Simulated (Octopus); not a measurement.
Wanted: the native input for an Octopus 16.4 run.

```
Task                    : single point
Functional              : PBE
Potentials or basis     : pseudodojo_pbe (PseudoDojo 0.5, PBE)
Grid spacing            : 0.126 × 0.126 × 0.125 Å
k mesh                  : 11 × 11 × 7
Occupations             : fermi-dirac, width 0.05 eV
Spin                    : no spin polarisation
Eigensolver             : chebyshev_filter
k-point symmetries used : yes
ConvRelDens             : 3e-07
ExtraStates             : 8
DerivativesOrder        : 8
```

Crystal: LiPd.

```
CELL_PARAMETERS angstrom
2.76730 0.00000 0.00000
-1.38365 2.39655 0.00000
0.00000 0.00000 4.13060
ATOMIC_POSITIONS crystal
Pd 0.33333 0.66667 0.50000
Li 0.00000 0.00000 0.00000
```

The input as run:

inp

```
CalculationMode = gs
UnitsOutput = eV_Angstrom
PeriodicDimensions = 3
ExperimentalFeatures = yes
PseudopotentialSet = pseudodojo_pbe
%LatticeParameters
 1*angstrom | 1*angstrom | 1*angstrom
%
%LatticeVectors
 2.7673 | 0 | 0
 -1.38365 | 2.3965520999 | 0
 0 | 0 | 4.1306
%
%ReducedCoordinates
 "Pd" | 0.3333333333 | 0.6666666667 | 0.5
 "Li" | 0 | 0 | 0
%
%Spacing
 0.12578636*angstrom | 0.12578636*angstrom | 0.12516970*angstrom
%
DerivativesOrder = 8
%KPointsGrid
 11 | 11 | 7
%
KPointsUseSymmetries = yes
XCFunctional = gga_x_pbe + gga_c_pbe
SmearingFunction = fermi_dirac
Smearing = 0.05*eV
ExtraStates = 8
Eigensolver = chebyshev_filter
ConvRelDens = 3e-7
MaximumIter = 120
```

Potentials or basis: pseudodojo_pbe (PseudoDojo 0.5, PBE).

Command:

```bash
$ OMP_NUM_THREADS=1 octopus > out.log
```

It gave:

The band gap on the k mesh is none (metal or under the smearing width).

It took 5.7 min on 1 thread of Arm Neoverse V1, with other jobs on the host, peak memory 1.2 GiB.
